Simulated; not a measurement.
## FeSi2 (Linzhiite): single point with PBE

FeSi2 (Linzhiite):

```xyz
3
Lattice="2.6840 0.0000 0.0000 0.0000 2.6840 0.0000 0.0000 0.0000 5.1280" Properties=species:S:1:pos:R:3 pbc="T T T"
Fe    0.0000    0.0000    0.0000
Si    1.3420    1.3420    3.7434
Si    1.3420    1.3420    1.3846
```

| Item | Value |
| --- | --- |
| Program | unnamed code |
| Task | single point |
| Functional | PBE |
| Potentials or basis | built-in PAW |
| Cutoff | 420 eV (not typed: the program's choice for these potentials) |
| k mesh | 10 × 10 × 5 |
| Occupations | gaussian, width 0.012 eV |
| Spin | collinear spin, ferromagnetic start |
| Starting moments | [3.0, 0.0, 0.0] μB |

| Property | Result |
| --- | --- |
| Pressure | 3.7 GPa |
| Largest force | 0.457 eV/Å |
| Band gap on the k mesh | none (metal or under the smearing width) |
| Net moment | 0.15 μB per cell |
| Absolute moment | 0.20 μB per cell |
| Site moments | Fe +0.16; Si -0.00 μB |

Forces on the atoms (eV/Å):
```
Fe   0.000  0.000  0.000
Si   0.000  0.000 -0.457
Si   0.000  0.000  0.457
```

Stress tensor (GPa, compression positive):
```
4.47 0.00 0.00
0.00 4.47 0.00
0.00 0.00 2.09
```

Levels at points of the mesh, in eV from the Fermi level:
Spin up:
```
             k point  band 10  band 11  band 12  band 13  band 14  band 15
  (0.00, 0.00, 0.00)    -1.58    -1.58    -0.73     4.53     4.53     6.42
 (0.00, -0.50, 0.00)    -3.27    -2.17    -1.17     0.01     1.38     2.24
(-0.50, -0.50, 0.00)    -3.26    -2.30     0.00     0.39     2.57     2.98
```
Spin down:
| k point | band 10 | band 11 | band 12 | band 13 | band 14 | band 15 |
| --- | --- | --- | --- | --- | --- | --- |
| (0.00, 0.00, 0.00) | -1.49 | -1.49 | -0.65 | 4.53 | 4.53 | 6.41 |
| (0.00, -0.50, 0.00) | -3.10 | -2.11 | -1.07 | 0.24 | 1.46 | 2.39 |
| (-0.50, -0.50, 0.00) | -3.25 | -2.20 | 0.37 | 0.37 | 2.66 | 3.00 |

Wall time 10 s on 2 threads of Intel(R) Xeon(R) Processor @ 2.50GHz (Skylake/Cascade Lake), with other jobs on the host, peak memory 0.4 GiB.

Caveat: the starting moments weren't kept.
